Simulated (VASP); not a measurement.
**PbS (Galena) with LDA: from relaxation to properties**

What structure and properties does LDA give PbS (Galena), and how near are they to the measured ones? The steps: full relaxation (LDA), second relaxation, single point with fields (LDA), band structure (LDA), total and projected DOS (LDA), volume scan with LDA, fit for LDA, vibrations at Γ (LDA), field gradients at the nuclei (LDA) and bands along the symmetry lines (LDA), changed input. The start is a cell from a database of measured crystal structures.

Program: VASP 6.6.1. Level of theory: LDA; plane waves and PAW (Pb_d, S). Results are calculated unless marked as measured.

The experiments to compare with:

For PbS, alpha, rock salt (B1) (CVT-grown crystals, methanol/ethanol medium, NaCl pressure standard), “The high-pressure alpha/beta phase transition in lead sulphide (PbS): X-ray powder diffraction and quantum mechanical calculations” (2002, arxiv:cond-mat/0210013) gives, by angle-dispersive powder XRD in DAC, EOS fit: bulk modulus (b0 from Birch-Murnaghan EOS fit) 51 ± 1.2 GPa [zero-pressure value from EOS fit to compression data].

The database entry behind the starting cell differs from later determinations by our own check (about 0.1 % short), so it need not match the best structure at ambient conditions.

## 1. Set-up

Before any relaxation, the start is as follows. It takes space group Fm-3m (No. 225, cubic). The conventional cell has a = 5.931 Å, b = 5.931 Å, c = 5.931 Å, α = 90.00°, β = 90.00°, γ = 90.00°. Nearest to Pb lie 6 S at 2.97 Å. Nearest to S lie 6 Pb at 2.97 Å. Farther neighbours and most contacts between anions are not listed.

Coordinates:

```
Pb S
1.0
     0.00000    2.96575    2.96575
     2.96575    0.00000    2.96575
     2.96575    2.96575    0.00000
Pb S
1 1
Cartesian
  0.0000 0.0000 0.0000
  2.9657 2.9657 2.9657
```

## 2. Full relaxation (LDA)

Properties are meant for the cell that this level of theory prefers, so cell and atoms are relaxed first (ISIF = 3) until forces and stress are small; EDIFFG sets the threshold. LDA, the lowest rung, knows the local density alone.

File INCAR:

```
SYSTEM = PbS
PREC = Accurate
ENCUT = 400
EDIFF = 1E-06
NELM = 100
ISMEAR = 0
SIGMA = 0.05
LREAL = .FALSE.
ALGO = Normal
GGA = CA
NBANDS = 16
LORBIT = 11
LWAVE = .FALSE.
LCHARG = .FALSE.
KPAR = 2
IBRION = 2
NSW = 60
ISIF = 3
EDIFFG = -0.01
```

File POSCAR:

```
PbS
1.0
    0.0000000000      2.9657500000      2.9657500000
    2.9657500000      0.0000000000      2.9657500000
    2.9657500000      2.9657500000      0.0000000000
Pb S
1 1
Direct
    0.0000000000      0.0000000000      0.0000000000
    0.5000000000      0.5000000000      0.5000000000
```

File KPOINTS:

```
Automatic mesh
0
Gamma
7 7 7
0 0 0
```

PAW data sets: Pb_d and S (LDA family, release 64).

Started as:

```sh
> mpirun -np 2 vasp_std
```

The program printed:

```text
[banner, memory and clock lines left out]
running    2 mpi-ranks, on    1 nodes
 distrk:  each k-point on    1 cores,    2 groups
 distr:  one band on    1 cores,    1 groups

 POSCAR found type information on POSCAR PbS
 POSCAR found :  2 types and       2 ions
 LDA part: xc-table for (Slater(with rela. corr.)+CA(PZ))
 , standard interpolation
 POSCAR, INCAR and KPOINTS ok, starting setup
 FFT: planning ... GRIDC
 FFT: planning ... GRID_SOFT
 FFT: planning ... GRID
 WAVECAR not read
 entering main loop
       N       E                     dE             d eps       ncg     rms          rms(c)
DAV:   1     0.147840711850E+03    0.14784E+03   -0.84055E+03   640   0.107E+03
DAV:   2    -0.198886365048E+00   -0.14804E+03   -0.14322E+03   728   0.301E+02
DAV:   3    -0.102307728666E+02   -0.10032E+02   -0.10007E+02   824   0.846E+01
DAV:   4    -0.104291210339E+02   -0.19835E+00   -0.19831E+00   816   0.145E+01
DAV:   5    -0.104378952564E+02   -0.87742E-02   -0.87741E-02   952   0.261E+00    0.447E+00
DAV:   6    -0.999589997837E+01    0.44200E+00   -0.13911E+00  1008   0.826E+00    0.317E+00
DAV:   7    -0.998857762103E+01    0.73224E-02   -0.10101E-01   776   0.169E+00    0.174E+00
DAV:   8    -0.998484820357E+01    0.37294E-02   -0.10879E-02   840   0.107E+00    0.193E-01
DAV:   9    -0.998454710042E+01    0.30110E-03   -0.20765E-03   960   0.356E-01    0.741E-02
DAV:  10    -0.998456879896E+01   -0.21699E-04   -0.12814E-04   752   0.701E-02    0.444E-02
DAV:  11    -0.998456593354E+01    0.28654E-05   -0.14159E-05   880   0.416E-02    0.998E-03
DAV:  12    -0.998456585948E+01    0.74055E-07   -0.53224E-07   544   0.113E-02
   1 F= -.99845659E+01 E0= -.99845659E+01  d E =-.998457E+01
 curvature:   0.00 expect dE= 0.000E+00 dE for cont linesearch  0.000E+00
 trial: gam= 0.00000 g(F)=  0.619E-61 g(S)=  0.525E-01 ort = 0.000E+00 (trialstep = 0.100E+01)
 search vector abs. value=  0.525E-01
 bond charge predicted
       N       E                     dE             d eps       ncg     rms          rms(c)
DAV:   1    -0.107495805642E+02   -0.76501E+00   -0.20909E+01   800   0.724E+01    0.516E+00
DAV:   2    -0.100919139572E+02    0.65767E+00   -0.13450E+00   832   0.216E+01    0.167E+00
DAV:   3    -0.999904747752E+01    0.92866E-01   -0.38290E-01   848   0.106E+01    0.447E-01
DAV:   4    -0.999982208442E+01   -0.77461E-03   -0.11044E-02   776   0.853E-01    0.175E-01
DAV:   5    -0.999997367364E+01   -0.15159E-03   -0.73752E-04   888   0.299E-01    0.718E-02
DAV:   6    -0.999999962397E+01   -0.25950E-04   -0.92761E-05   728   0.948E-02    0.146E-02
DAV:   7    -0.999999331973E+01    0.63042E-05   -0.86537E-06   848   0.413E-02    0.527E-03
DAV:   8    -0.999999329056E+01    0.29171E-07   -0.26767E-06   720   0.182E-02
   2 F= -.99999933E+01 E0= -.99999933E+01  d E =-.154274E-01
 trial-energy change:   -0.015427  1 .order   -0.014392   -0.052462    0.023677
 step:   0.7060(harm=  0.6890)  dis= 0.00000  next Energy=   -10.003448 (dE=-0.189E-01)
 bond charge predicted
       N       E                     dE             d eps       ncg     rms          rms(c)
DAV:   1    -0.100668555697E+02   -0.66862E-01   -0.19328E+00   792   0.243E+01    0.147E+00
DAV:   2    -0.100120671238E+02    0.54788E-01   -0.11512E-01   824   0.576E+00    0.504E-01
DAV:   3    -0.100034173706E+02    0.86498E-02   -0.34649E-02   840   0.316E+00    0.116E-01
DAV:   4    -0.100034569437E+02   -0.39573E-04   -0.88675E-04   720   0.252E-01    0.582E-02
DAV:   5    -0.100034634405E+02   -0.64968E-05   -0.86388E-05   912   0.100E-01    0.180E-02
DAV:   6    -0.100034636042E+02   -0.16375E-06   -0.71581E-06   792   0.326E-02
   3 F= -.10003464E+02 E0= -.10003464E+02  d E =-.188977E-01
 curvature:  -0.34 expect dE=-0.124E-05 dE for cont linesearch -0.124E-05
 trial: gam= 0.00000 g(F)=  0.244E-60 g(S)=  0.360E-05 ort =-0.434E-03 (trialstep = 0.941E+00)
 search vector abs. value=  0.360E-05
 reached required accuracy - stopping structural energy minimisation
```

Run time: 11 s. Hardware: 2 MPI ranks of AMD EPYC 7R43, shared host; peak memory 0.22 GiB.

The logs omit lines about the potential files and the build; timing stands in the text.

OUTCAR, selected parts (step 2):

```text
ion  position               nearest neighbor table
   1  0.000  0.000  0.000-   2 2.97   2 2.97   2 2.97   2 2.97   2 2.97   2 2.97
   2  0.500  0.500  0.500-   1 2.97   1 2.97   1 2.97   1 2.97   1 2.97   1 2.97

  LATTYP: Found a face centered cubic cell.
 ALAT       =     5.9315000000

 Subroutine GETGRP returns: Found 48 space group operations
 (whereof 48 operations were pure point group operations)

The static configuration has the point symmetry O_h .

 Found     20 irreducible k-points:

   k-points           NKPTS =     20   k-points in BZ     NKDIM =     20   number of bands    NBANDS=     16

   dimension x,y,z NGX =    28 NGY =   28 NGZ =   28
   dimension x,y,z NGXF=    56 NGYF=   56 NGZF=   56

   ENCUT  =  400.0 eV  29.40 Ry    5.42 a.u.   6.84  6.84  6.84*2*pi/ulx,y,z

   NELECT =      20.0000    total number of electrons

 k-points in reciprocal lattice and weights: Automatic mesh
   0.00000000  0.00000000  0.00000000       0.003
   0.14285714  0.00000000  0.00000000       0.023
   0.28571429  0.00000000  0.00000000       0.023
   0.42857143  0.00000000  0.00000000       0.023
   0.14285714  0.14285714  0.00000000       0.017
   0.28571429  0.14285714  0.00000000       0.070
   0.42857143  0.14285714  0.00000000       0.070
  -0.42857143  0.14285714  0.00000000       0.070
  -0.28571429  0.14285714  0.00000000       0.070
[...]
-0.42857143  0.42857143  0.14285714       0.070
  -0.28571429  0.42857143  0.14285714       0.070

 average (electrostatic) potential at core
       1 -91.1367       2 -85.6816

 E-fermi :   6.1434

 k-point     1 :       0.0000    0.0000    0.0000
  band No.  band energies     occupation
    ...
      6      -7.7923      2.00000
      7       0.1887      2.00000
      8       3.8035      2.00000
      9       3.8035      2.00000
     10       3.8035      2.00000
     11      11.3887      0.00000
     12      11.3887      0.00000
     13      11.3887      0.00000
     14      12.7237      0.00000
     15      12.7237      0.00000
    ...

 k-point     2 :       0.1429    0.0000    0.0000
  band No.  band energies     occupation
    ...
      6      -7.6028      2.00000
      7      -0.4802      2.00000
      8       3.8644      2.00000
      9       3.8644      2.00000
     10       4.3029      2.00000
     11       9.8212      0.00000
     12      10.3529      0.00000
     13      10.3529      0.00000
     14      12.6610      0.00000
     15      13.2133      0.00000
    ...

 k-point     3 :       0.2857    0.0000    0.0000
  band No.  band energies     occupation
    ...
      6      -7.0860      2.00000
      7      -1.7708      2.00000
      8       4.0326      2.00000
      9       4.0326      2.00000
     10       5.1367      2.00000
     11       7.9938      0.00000
     12       8.9329      0.00000
     13       8.9329      0.00000
     14      13.0362      0.00000
     15      14.3138      0.00000
    ...

  Total        0.0070496      0.0070496      0.0070496      0.0000000      0.0000000     -0.0000000
  in kB        0.2261885      0.2261885      0.2261885      0.0000000      0.0000000     -0.0000000
  external PRESSURE =       0.2261885 kB  Pullay stress =       0.0000000 kB

  energy-cutoff  :      400.00
  volume of cell :       49.93
      direct lattice vectors                 reciprocal lattice vectors
    -0.000000000  2.922749207  2.922749207    -0.171071811  0.171071811  0.171071811
     2.922749207 -0.000000000  2.922749207     0.171071811 -0.171071811  0.171071811
     2.922749207  2.922749207  0.000000000     0.171071811  0.171071811 -0.171071811

 POSITION                                       TOTAL-FORCE (eV/Angst)
 -----------------------------------------------------------------------------------
      0.00000      0.00000      0.00000        -0.000000     -0.000000      0.000000
      2.92275      2.92275      2.92275         0.000000      0.000000     -0.000000
 -----------------------------------------------------------------------------------
    total drift:                                0.000000      0.000000      0.000000

  FREE ENERGIE OF THE ION-ELECTRON SYSTEM (eV)
  ---------------------------------------------------
  free  energy   TOTEN  =       -10.0034636042 eV

  energy  without entropy=      -10.0034636042  energy(sigma->0) =      -10.00346360

 reached required accuracy - stopping structural energy minimisation

 total charge
# of ion       s       p       d       tot
------------------------------------------
    1        1.479   0.553   9.845  11.877
    2        1.354   2.322   0.000   3.676
--------------------------------------------------
tot          2.833   2.875   9.845  15.554

[... 3 further parts left out ...]
```

CONTCAR:

```
PbS
   1.00000000000000
    -0.0000000000000000    2.9227492071173011    2.9227492071173011
     2.9227492071173011   -0.0000000000000000    2.9227492071173011
     2.9227492071173011    2.9227492071173011    0.0000000000000000
  Pb              S
     1     1
Direct
     0.0000000000000000    0.0000000000000000    0.0000000000000000
     0.5000000000000000    0.5000000000000000    0.5000000000000000
```

The gap is read on the k-mesh alone, so it is an upper bound where the band edges lie off the mesh. The run keeps the 48 symmetry operations of its start, so it cannot find a distortion of lower symmetry.

Relaxation path:

```tsv
step	energy less that of the first step (eV)	largest force (eV/Å)	pressure (GPa)	volume (Å³)
1	0.0000	0.0000	-2.61	52.17
2	-0.0154	0.0000	1.26	49.02
3	-0.0189	0.0000	0.02	49.93
```

```tsv
conventional cell, symmetrised	before	after	change
a (Å)	5.931	5.845	-1.4 %
b (Å)	5.931	5.845	-1.4 %
c (Å)	5.931	5.845	-1.4 %
volume (Å³/atom)	26.09	24.97	-4.3 %
```

The relaxed structure:

```cif
data_structure
_symmetry_space_group_name_H-M 'P 1'
_symmetry_Int_Tables_number 1
_cell_length_a 4.1334
_cell_length_b 4.1334
_cell_length_c 4.1334
_cell_angle_alpha 60.000
_cell_angle_beta 60.000
_cell_angle_gamma 60.000
_cell_volume 49.93
loop_
_atom_site_label
_atom_site_type_symbol
_atom_site_fract_x
_atom_site_fract_y
_atom_site_fract_z
_atom_site_occupancy
Pb1 Pb 0.00000 0.00000 0.00000 1
S2 S 0.50000 0.50000 0.50000 1
```

This step gave:

| Property | Result |
| --- | --- |
| electrons | 20 |
| bands | 16 |
| irreducible k-points | 20 |
| symmetry operations | 48 |
| free energy (TOTEN) | -10.00 eV |
| Fermi energy | 6.143 eV |
| pressure | 0.02262 GPa |
| metallic | no |
| valence top at k | 0.4286, 0, 0 |
| conduction bottom at k | 0.4286, 0, 0 |
| least direct gap at k | 0.4286, 0, 0 |
| SCF cycles over all ionic steps | 26 |
| gap on the k-mesh | 0.8474 eV |
| least direct gap on the k-mesh | 0.8474 eV |

It ends with forces that vanish by symmetry and a pressure of 0.02 GPa. The volume lies -4.3 % from that of the database's start, which holds the thermal and zero-point expansion of its experiment. LDA is known to overbind.

## 3. Second relaxation

A relaxation keeps the plane waves of the cell it began with, so it is repeated from the new cell, on a basis made for it.

INCAR is that of step 2.

File POSCAR:

```
PbS
1.0
    0.0000000000      2.9227492071      2.9227492071
    2.9227492071      0.0000000000      2.9227492071
    2.9227492071      2.9227492071      0.0000000000
Pb S
1 1
Direct
    0.0000000000      0.0000000000      0.0000000000
    0.5000000000      0.5000000000      0.5000000000
```

KPOINTS is that of step 2.

Started as:

```sh
> mpirun -np 2 vasp_std
```

The program printed:

```text
[... set-up lines as in an earlier step ...]
 entering main loop
       N       E                     dE             d eps       ncg     rms          rms(c)
DAV:   1     0.139447231467E+03    0.13945E+03   -0.85063E+03   648   0.110E+03
DAV:   2    -0.856135617647E+00   -0.14030E+03   -0.13557E+03   664   0.301E+02
DAV:   3    -0.102398969639E+02   -0.93838E+01   -0.93550E+01   872   0.847E+01
DAV:   4    -0.104167266892E+02   -0.17683E+00   -0.17678E+00   776   0.134E+01
DAV:   5    -0.104249612502E+02   -0.82346E-02   -0.82344E-02   920   0.263E+00    0.486E+00
DAV:   6    -0.100139625650E+02    0.41100E+00   -0.12470E+00   992   0.821E+00    0.346E+00
DAV:   7    -0.100062676077E+02    0.76950E-02   -0.10358E-01   832   0.172E+00    0.181E+00
DAV:   8    -0.100029326105E+02    0.33350E-02   -0.99206E-03   816   0.106E+00    0.103E-01
DAV:   9    -0.100026425017E+02    0.29011E-03   -0.17170E-03  1040   0.343E-01    0.784E-02
DAV:  10    -0.100026683297E+02   -0.25828E-04   -0.11862E-04   744   0.825E-02    0.396E-02
DAV:  11    -0.100026636412E+02    0.46886E-05   -0.18280E-05   912   0.508E-02    0.122E-02
DAV:  12    -0.100026635947E+02    0.46522E-07   -0.85446E-07   528   0.126E-02
   1 F= -.10002664E+02 E0= -.10002664E+02  d E =-.100027E+02
 curvature:   0.00 expect dE= 0.000E+00 dE for cont linesearch  0.000E+00
 trial: gam= 0.00000 g(F)=  0.291E-60 g(S)=  0.135E-04 ort = 0.000E+00 (trialstep = 0.100E+01)
 search vector abs. value=  0.135E-04
 reached required accuracy - stopping structural energy minimisation
```

Wall time 5.8 s (2 MPI ranks); peak memory 0.21 GiB; 9.4 s of CPU time.

Parts of OUTCAR (step 3):

```text
  LATTYP: Found a face centered cubic cell.
 ALAT       =     5.8454984142

The static configuration has the point symmetry O_h .

 Found     20 irreducible k-points:

   ENCUT  =  400.0 eV  29.40 Ry    5.42 a.u.   6.74  6.74  6.74*2*pi/ulx,y,z

   NELECT =      20.0000    total number of electrons

 E-fermi :   6.1454

 k-point     1 :       0.0000    0.0000    0.0000
  band No.  band energies     occupation
    ...
      6      -7.7917      2.00000
      7       0.1896      2.00000
      8       3.8042      2.00000
      9       3.8042      2.00000
     10       3.8042      2.00000
     11      11.3896      0.00000
     12      11.3896      0.00000
     13      11.3896      0.00000
     14      12.7239      0.00000
     15      12.7239      0.00000
    ...

 k-point     2 :       0.1429    0.0000    0.0000
  band No.  band energies     occupation
    ...
      6      -7.6022      2.00000
      7      -0.4794      2.00000
      8       3.8650      2.00000
      9       3.8650      2.00000
     10       4.3036      2.00000
     11       9.8218      0.00000
     12      10.3537      0.00000
     13      10.3537      0.00000
     14      12.6613      0.00000
     15      13.2135      0.00000
    ...

  Total       -0.0136335     -0.0136335     -0.0136335      0.0000000     -0.0000000     -0.0000000
  in kB       -0.4374360     -0.4374360     -0.4374360      0.0000000     -0.0000000     -0.0000000
  external PRESSURE =      -0.4374360 kB  Pullay stress =       0.0000000 kB

  energy-cutoff  :      400.00
  volume of cell :       49.93
      direct lattice vectors                 reciprocal lattice vectors
     0.000000000  2.922749207  2.922749207    -0.171071811  0.171071811  0.171071811
     2.922749207  0.000000000  2.922749207     0.171071811 -0.171071811  0.171071811
     2.922749207  2.922749207  0.000000000     0.171071811  0.171071811 -0.171071811

 POSITION                                       TOTAL-FORCE (eV/Angst)
 -----------------------------------------------------------------------------------
      0.00000      0.00000      0.00000         0.000000      0.000000     -0.000000
      2.92275      2.92275      2.92275         0.000000     -0.000000      0.000000
 -----------------------------------------------------------------------------------
    total drift:                                0.000000      0.000000      0.000000

  FREE ENERGIE OF THE ION-ELECTRON SYSTEM (eV)
  ---------------------------------------------------
  free  energy   TOTEN  =       -10.0026635947 eV

  energy  without entropy=      -10.0026635947  energy(sigma->0) =      -10.00266359

 total charge
# of ion       s       p       d       tot
------------------------------------------
    1        1.479   0.553   9.845  11.877
    2        1.354   2.322   0.000   3.676
--------------------------------------------------
tot          2.833   2.875   9.845  15.553

[... 5 parts as in an earlier step ...]

[... 6 further parts left out ...]
```

CONTCAR:

```
PbS
   1.00000000000000
     0.0000000000000000    2.9227492070999999    2.9227492070999999
     2.9227492070999999    0.0000000000000000    2.9227492070999999
     2.9227492070999999    2.9227492070999999    0.0000000000000000
  Pb              S
     1     1
Direct
     0.0000000000000000    0.0000000000000000    0.0000000000000000
     0.5000000000000000    0.5000000000000000    0.5000000000000000
```

Little changed from the start: no atom moved by 0.005 Å and no cell edge by 0.1 %.

Numbers from this step:

```
Fermi energy                    : 6.145 eV
pressure                        : -0.04374 GPa
SCF cycles over all ionic steps : 12
gap on the k-mesh               : 0.8473 eV
least direct gap on the k-mesh  : 0.8473 eV
```

It ends with forces that vanish by symmetry and a pressure of -0.04 GPa. The volume moved by under 0.01 %: the run met its threshold at the first step.

(Continued in part 2 of 5.)

[Lines on the potential files, build, host, timing and source positions are cut from VASP's logs without a mark.]

[Logs are printed without paths, hosts, clocks, repeated set-up lines and the standing remarks that a program may print on its own settings, such as how far it seeks lower states.]

[Hosts, paths, dates, database ids (printed as entryN), source tags and the programs' standing remarks are cut or masked in the printed files.]

[A measured line is paired with the nearest computed mode of its activity, which favours agreement.]

[In band tables of VASP the shares of atoms and orbitals are scaled to a sum of 1 inside the atoms' spheres.]
